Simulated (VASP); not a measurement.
# InAs (P6_3mc) in VASP: further runs

One crystal, InAs, is run at these levels: r2SCAN, rSCAN, LDA, PBE; tasks: band structure, phonons, elastic constants.

Program: VASP 6.6.1. These are calculated values, not measurements. Logs are shortened: lines on timing, memory, paths and dates and some standing lists are left out, and cuts for length are marked.

### Step 1. The structure

Symmetry: P6_3mc, No. 186, hexagonal system. Conventional cell: a = 4.311 Å, b = 4.311 Å, c = 7.089 Å, α = 90.00°, β = 90.00°, γ = 120.00°. In (site symmetry 3m) is surrounded by 4 As at 2.64 to 2.65 Å. As (site symmetry 3m) has 4 In at 2.64 to 2.65 Å as nearest neighbours.

Measurements of this composition are mostly on another form, of space group No. 216.

### Step 2. Band structure, r2SCAN

The input, INCAR:

```
PREC     = Accurate       # precision mode
ENCUT    = 520            # plane-wave cutoff, eV
EDIFF    = 1E-6           # SCF threshold, eV
ISMEAR   = -1             # smearing method
SIGMA    = 0.05           # smearing width, eV
LREAL    = F              # projectors in reciprocal space
LASPH    = T              # aspherical terms in the spheres
NELM     = 60             # most SCF steps
ALGO     = Normal         # electronic algorithm
ISIF     = 2              # what is computed and relaxed
LWAVE    = F              # write WAVECAR
LCHARG   = F              # write CHGCAR
METAGGA  = R2SCAN         # meta-GGA
LMIXTAU  = T
```

The input, KPOINTS:

```
regular mesh
0
Gamma
  7 7 4
```

The input, POSCAR:

```
InAs
1.0
    4.3113997005      0.0000000000      0.0000000000
   -2.1556998503      3.7337816665      0.0000000000
    0.0000000000      0.0000000000      7.0887855800
In As
2 2
Direct
    0.3333333333      0.6666666667      0.0005881400
    0.6666666667      0.3333333333      0.5005881400
    0.3333333333      0.6666666667      0.3749118600
    0.6666666667      0.3333333333      0.8749118600
```

The input, KPOINTS_OPT:

```
path GMKGALHA,LM,KH
20
line-mode
reciprocal
 0.0000000000  0.0000000000  0.0000000000  G
 0.5000000000  0.0000000000  0.0000000000  M

 0.5000000000  0.0000000000  0.0000000000  M
 0.3333333333  0.3333333333  0.0000000000  K

 0.3333333333  0.3333333333  0.0000000000  K
 0.0000000000  0.0000000000  0.0000000000  G

 0.0000000000  0.0000000000  0.0000000000  G
 0.0000000000  0.0000000000  0.5000000000  A

 0.0000000000  0.0000000000  0.5000000000  A
 0.5000000000  0.0000000000  0.5000000000  L

 0.5000000000  0.0000000000  0.5000000000  L
 0.3333333333  0.3333333333  0.5000000000  H

 0.3333333333  0.3333333333  0.5000000000  H
 0.0000000000  0.0000000000  0.5000000000  A

 0.5000000000  0.0000000000  0.5000000000  L
 0.5000000000  0.0000000000  0.0000000000  M

 0.3333333333  0.3333333333  0.0000000000  K
 0.3333333333  0.3333333333  0.5000000000  H
```

Potentials or basis: VASP PAW PBE potentials, release 64 (In_d, As).

The run is started by

```console
> cat potpaw_PBE.64/In_d/POTCAR potpaw_PBE.64/As/POTCAR > POTCAR
> mpirun -np 1 vasp_std > vasp.out
```

OUTCAR:

```text
PREC = Accurate
   ENCUT = 520
   EDIFF = 1E-6
   ISMEAR = -1
   LREAL = F
   LASPH = T
   NELM = 60
   ISIF = 2
   METAGGA = R2SCAN

 ion  position               nearest neighbor table
   1  0.333  0.667  0.001-   4 2.64   4 2.64   4 2.64   3 2.65
   2  0.667  0.333  0.501-   3 2.64   3 2.64   3 2.64   4 2.65
   3  0.333  0.667  0.375-   2 2.64   2 2.64   2 2.64   1 2.65
   4  0.667  0.333  0.875-   1 2.64   1 2.64   1 2.64   2 2.65

  LATTYP: Found a hexagonal cell.
 ALAT       =     4.3113997005
 C/A-ratio  =     1.6441958697

  Lattice vectors:

 A1 = (   4.3113997005,   0.0000000000,   0.0000000000)
 A2 = (  -2.1556998503,   3.7337816665,   0.0000000000)
 A3 = (   0.0000000000,   0.0000000000,   7.0887855800)

Analysis of symmetry for initial positions (statically):
=====================================================================
 Subroutine PRICEL returns:
 Original cell was already a primitive cell.

 Routine SETGRP: Setting up the symmetry group for a
 hexagonal supercell.

 Subroutine GETGRP returns: Found 12 space group operations
 (whereof  6 operations were pure point group operations)
 out of a pool of 24 trial point group operations.

The static configuration has the point symmetry C_3v.
 The point group associated with its full space group is C_6v.

Analysis of symmetry for dynamics (positions and initial velocities):
=====================================================================
 Subroutine PRICEL returns:
 Original cell was already a primitive cell.

 Routine SETGRP: Setting up the symmetry group for a
 hexagonal supercell.

 Subroutine GETGRP returns: Found 12 space group operations
 (whereof  6 operations were pure point group operations)
 out of a pool of 24 trial point group operations.

The dynamic configuration has the point symmetry C_3v.
 The point group associated with its full space group is C_6v.

 Subroutine INISYM returns: Found 12 space group operations
 (whereof  6 operations are pure point group operations),
 and found     1 'primitive' translations

----------------------------------------------------------------------------------------

                                     Primitive cell

  volume of cell :     114.1140

  direct lattice vectors                    reciprocal lattice vectors
     4.311399700  0.000000000  0.000000000     0.231943236  0.133912490  0.000000000
    -2.155699850  3.733781667  0.000000000     0.000000000  0.267824980  0.000000000
     0.000000000  0.000000000  7.088785580     0.000000000  0.000000000  0.141067887

  length of vectors
     4.311399700  4.311399701  7.088785580     0.267824980  0.267824980  0.141067887

  position of ions in fractional coordinates (direct lattice)
     0.333333333  0.666666667  0.000588140
     0.666666667  0.333333333  0.500588140
     0.333333333  0.666666667  0.374911860
     0.666666667  0.333333333  0.874911860

  ion indices of the primitive-cell ions
   primitive index   ion index
                 1           1
                 2           2
                 3           3
                 4           4

----------------------------------------------------------------------------------------

 KPOINTS: regular mesh

Automatic generation of k-mesh.
 Grid dimensions read from file:
 generate k-points for:    7    7    4

 Generating k-lattice:

  Cartesian coordinates                     Fractional coordinates (reciprocal lattice)
     0.033134748  0.019130356  0.000000000     0.142857143 -0.000000000  0.000000000
     0.000000000  0.038260711  0.000000000     0.000000000  0.142857143  0.000000000
     0.000000000  0.000000000  0.035266972     0.000000000  0.000000000  0.250000000

  Length of vectors
     0.038260711  0.038260711  0.035266972

  Shift w.r.t. Gamma in fractional coordinates (k-lattice)
     0.000000000  0.000000000  0.000000000

 Subroutine IBZKPT returns following result:
 ===========================================

 Found     24 irreducible k-points:

 Following reciprocal coordinates:
            Coordinates               Weight
  0.000000  0.000000  0.000000      1.000000
  0.142857 -0.000000  0.000000      6.000000
  0.285714 -0.000000  0.000000      6.000000
  0.428571  0.000000  0.000000      6.000000
  0.142857  0.142857  0.000000      6.000000
  0.285714  0.142857  0.000000     12.000000
[... 16 lines left out ...]
  0.428571  0.142857  0.500000      6.000000
  0.285714  0.285714  0.500000      6.000000
   k-points           NKPTS =     24   k-points in BZ     NKDIM =     24   number of bands    NBANDS=     22
   number of dos      NEDOS =    301   number of ions     NIONS =      4
   total plane-waves  NPLWV =  55296
   dimension x,y,z NGX =    32 NGY =   32 NGZ =   54
   dimension x,y,z NGXF=    64 NGYF=   64 NGZF=  108
   ions per type =               2   2
   NGX,Y,Z   is equivalent  to a cutoff of  12.34, 12.34, 12.66 a.u.
   NGXF,Y,Z  is equivalent  to a cutoff of  24.68, 24.68, 25.33 a.u.
 SYSTEM =  unknown system
   PREC   = accura    normal or accurate (medium, high low for compatibility)
   ISTART =      0    job   : 0-new  1-cont  2-samecut
   ICHARG =      2    charge: 1-file 2-atom 10-const
   ISPIN  =      1    spin polarized calculation?
   LNONCOLLINEAR =      F non collinear calculations
   LSORBIT =      F    spin-orbit coupling
   LASPH  =      T    aspherical Exc in radial PAW
   ENCUT  =  520.0 eV  38.22 Ry    6.18 a.u.   8.02  8.02 13.18*2*pi/ulx,y,z
   NELM   =     60;   NELMIN=  2; NELMDL= -5     # of ELM steps
   EDIFF  = 0.1E-05   stopping-criterion for ELM
   LREAL  =      F    real-space projection
   EDIFFG = 0.1E-04   stopping-criterion for IOM
   NSW    =      0    number of steps for IOM
   IBRION =     -1    ionic relax: 0-MD 1-quasi-New 2-CG
   NFREE  =      0    steps in history (QN), initial steepest desc. (CG)
   ISIF   =      2    stress and relaxation
   ISYM   =      2    0-nonsym 1-usesym 2-fastsym
   POTIM  = 0.5000    time-step for ionic-motion
   TEBEG  =    0.0;   TEEND  =   0.0 temperature during run
   PSTRESS=    0.0 pullay stress
   NELECT =      36.0000    total number of electrons
   NUPDOWN=      -1.0000    fix difference up-down
   EMIN   =  10.00;   EMAX   =-10.00  energy-range for DOS
   EFERMI =   0.00;   METHOD = LEGACY
   ISMEAR =    -1;   SIGMA  =   0.05  broadening in eV -4-tet -1-fermi 0-gaus
   EFERMI_NEDOS =   21; number of points for ismear=-14 and -15
   IALGO  =     38    algorithm
   IMIX   =      4    mixing-type and parameters
     AMIX     =   0.40;   BMIX     =  1.00
     AMIX_MAG =   1.60;   BMIX_MAG =  1.00
  volume/ion in A,a.u.               =      28.53       192.52
  Fermi-wavevector in a.u.,A,eV,Ry     =   1.114455  2.106015 16.898580  1.242011
  Thomas-Fermi vector in A             =   2.251050
   LORBIT       =      0    0 simple, 1 ext, 2 COOP (PROOUT), +10 PAW based schemes
   METAGGA = R2SCAN    functional components
   LHFCALC =     F    Hartree Fock is set to
   AEXX    =    0.0000 exact exchange contribution
   IVDW    =     0    specifies the selected vdW correction
   LEPSILON=     F    determine dielectric tensor
   LRPA    =     F    only Hartree local field effects (RPA)
 non-spin polarized calculation
  energy-cutoff  :      520.00
  volume of cell :      114.11
 maximum number of plane-waves:      3091
   NGX = 17   NGY = 17   NGZ = 27

 number of electron      36.0000008 magnetization

 Free energy of the ion-electron system (eV)
  ---------------------------------------------------
  ext. energy  EPLUGINS =         0.00000000
  ---------------------------------------------------
  free energy    TOTEN  =       -76.08705607 eV

  energy without entropy =      -76.08616945  energy(sigma->0) =      -76.08661276

 E-fermi :   4.1001     XC(G=0):  -9.5047

 val. band max:        4.0101495082   @ k =   0.0000   0.0000   0.0000
 cond. band min:       4.1358923874   @ k =   0.0000   0.0000   0.0000
 fundamental gap:      0.1257428793
 Fermi energy:         4.1001036495

 k-point     1 :       0.0000    0.0000    0.0000
  band No.  band energies     occupation
      1     -10.9557      2.00000
      2     -10.8361      2.00000
      3     -10.8315      2.00000
      4     -10.8314      2.00000
      5     -10.8111      2.00000
      6     -10.8111      2.00000
[... 14 lines left out ...]
     21       8.1020      0.00000
     22       8.1020      0.00000

 k-point     2 :       0.1429   -0.0000    0.0000
  band No.  band energies     occupation
      1     -10.9673      2.00000
      2     -10.8574      2.00000
      3     -10.8288      2.00000
      4     -10.8242      2.00000
      5     -10.8020      2.00000
      6     -10.8015      2.00000
[... 14 lines left out ...]
     21       7.8407      0.00000
     22       8.4657      0.00000

 k-point     3 :       0.2857   -0.0000    0.0000
  band No.  band energies     occupation
      1     -10.9912      2.00000
      2     -10.9118      2.00000
      3     -10.8148      2.00000
      4     -10.8104      2.00000
      5     -10.7825      2.00000
      6     -10.7804      2.00000
[... 14 lines left out ...]
     21       8.2462      0.00000
     22       8.7712      0.00000
[... 476 lines left out ...]
 k-point    23 :       0.4286    0.1429    0.5000
  band No.  band energies     occupation
      1     -10.9828      2.00000
      2     -10.9828      2.00000
      3     -10.7876      2.00000
      4     -10.7876      2.00000
      5     -10.7830      2.00000
      6     -10.7830      2.00000
[... 14 lines left out ...]
     21       8.0301      0.00000
     22       8.0301      0.00000

 k-point    24 :       0.2857    0.2857    0.5000
  band No.  band energies     occupation
      1     -10.9812      2.00000
      2     -10.9812      2.00000
      3     -10.7878      2.00000
      4     -10.7878      2.00000
      5     -10.7825      2.00000
      6     -10.7825      2.00000
[... 14 lines left out ...]
     21       8.9086      0.00000
     22       8.9086      0.00000

------------------------ aborting loop because EDIFF is reached ----------------------------------------

  FORCE on cell =-STRESS in cart. coord.  units (eV):
  Direction    XX          YY          ZZ          XY          YZ          ZX
  --------------------------------------------------------------------------------------
  -------------------------------------------------------------------------------------
  Total       -0.0287975     -0.0287975     -0.0752119      0.0000000      0.0000000      0.0000000
  in kB       -0.4043216     -0.4043216     -1.0559857      0.0000000      0.0000000      0.0000000
  external PRESSURE =      -0.6215430 kB  Pullay stress =       0.0000000 kB

 VOLUME and BASIS-vectors are now :
 -----------------------------------------------------------------------------
  energy-cutoff  :      520.00
  volume of cell :      114.11
      direct lattice vectors                 reciprocal lattice vectors
     4.311399700  0.000000000  0.000000000     0.231943236  0.133912490  0.000000000
    -2.155699850  3.733781667  0.000000000     0.000000000  0.267824980  0.000000000
     0.000000000  0.000000000  7.088785580     0.000000000  0.000000000  0.141067887

 POSITION                                       TOTAL-FORCE (eV/Angst)
 -----------------------------------------------------------------------------------
     -0.00000      2.48919      0.00417        -0.000000     -0.000000      0.003115
      2.15570      1.24459      3.54856         0.000000      0.000000      0.003115
     -0.00000      2.48919      2.65767        -0.000000     -0.000000     -0.003115
      2.15570      1.24459      6.20206        -0.000000     -0.000000     -0.003115
 -----------------------------------------------------------------------------------
    total drift:                               -0.000000      0.000000      0.001847

  FREE ENERGIE OF THE ION-ELECTRON SYSTEM (eV)
  ---------------------------------------------------
  free  energy   TOTEN  =       -76.0870560721 eV

  energy  without entropy=      -76.0861694540  energy(sigma->0) =      -76.08661276
```

Run time: 13 min. Hardware: 1 thread of AMD EPYC 9R14 (Zen 4), shared host; peak memory 0.23 GiB.

Results:

```yaml
Free_energy: -76.0871 eV
Pressure: -0.1 GPa
Largest_force: 0.003 eV/Å
Band_gap_on_the_k_mesh: 0.13 eV, direct
Band_gap_along_the_path: 0.13 eV, direct
```

Forces on the atoms (eV/Å):
```
In   0.000  0.000  0.003
In   0.000  0.000  0.003
As   0.000  0.000 -0.003
As   0.000  0.000 -0.003
```

Levels at the corners of the path, in eV from the valence-band top:
| point | band 15 | band 16 | band 17 | band 18 | band 19 | band 20 | band 21 | band 22 |
| --- | --- | --- | --- | --- | --- | --- | --- | --- |
| Γ | -1.03 | -0.13 | 0.00 | 0.00 | 0.13 | 1.03 | 4.09 | 4.09 |
| M | -3.44 | -2.32 | -1.92 | -1.02 | 1.90 | 2.40 | 3.87 | 4.98 |
| M | -3.44 | -2.32 | -1.92 | -1.02 | 1.90 | 2.40 | 3.87 | 4.98 |
| K | -3.80 | -2.52 | -2.52 | -2.30 | 2.79 | 4.40 | 4.40 | 6.43 |
| K | -3.80 | -2.52 | -2.52 | -2.30 | 2.79 | 4.40 | 4.40 | 6.43 |
| Γ | -1.03 | -0.13 | 0.00 | 0.00 | 0.13 | 1.03 | 4.09 | 4.09 |
| Γ | -1.03 | -0.13 | 0.00 | 0.00 | 0.13 | 1.03 | 4.09 | 4.09 |
| A | -0.57 | -0.57 | -0.57 | -0.57 | 1.58 | 1.58 | 4.74 | 4.74 |
| A | -0.57 | -0.57 | -0.57 | -0.57 | 1.58 | 1.58 | 4.74 | 4.74 |
| L | -1.85 | -1.85 | -1.76 | -1.76 | 1.68 | 1.68 | 3.47 | 3.47 |
| L | -1.85 | -1.85 | -1.76 | -1.76 | 1.68 | 1.68 | 3.47 | 3.47 |
| H | -3.18 | -3.18 | -1.48 | -1.48 | 2.45 | 2.45 | 4.87 | 4.87 |
| H | -3.18 | -3.18 | -1.48 | -1.48 | 2.45 | 2.45 | 4.87 | 4.87 |
| A | -0.57 | -0.57 | -0.57 | -0.57 | 1.58 | 1.58 | 4.74 | 4.74 |
| L | -1.85 | -1.85 | -1.76 | -1.76 | 1.68 | 1.68 | 3.47 | 3.47 |
| M | -3.44 | -2.32 | -1.92 | -1.02 | 1.90 | 2.40 | 3.87 | 4.98 |
| K | -3.80 | -2.52 | -2.52 | -2.30 | 2.79 | 4.40 | 4.40 | 6.42 |
| H | -3.18 | -3.18 | -1.48 | -1.48 | 2.45 | 2.45 | 4.87 | 4.87 |

Caveat: the PAW data sets were made with another functional, which shifts forces and pressure a little; spin-orbit coupling is left out, which moves the levels of the heavy elements. r2SCAN opens gaps a little over a GGA but as a rule still falls short of measured ones.

[end of part 1 of 3]
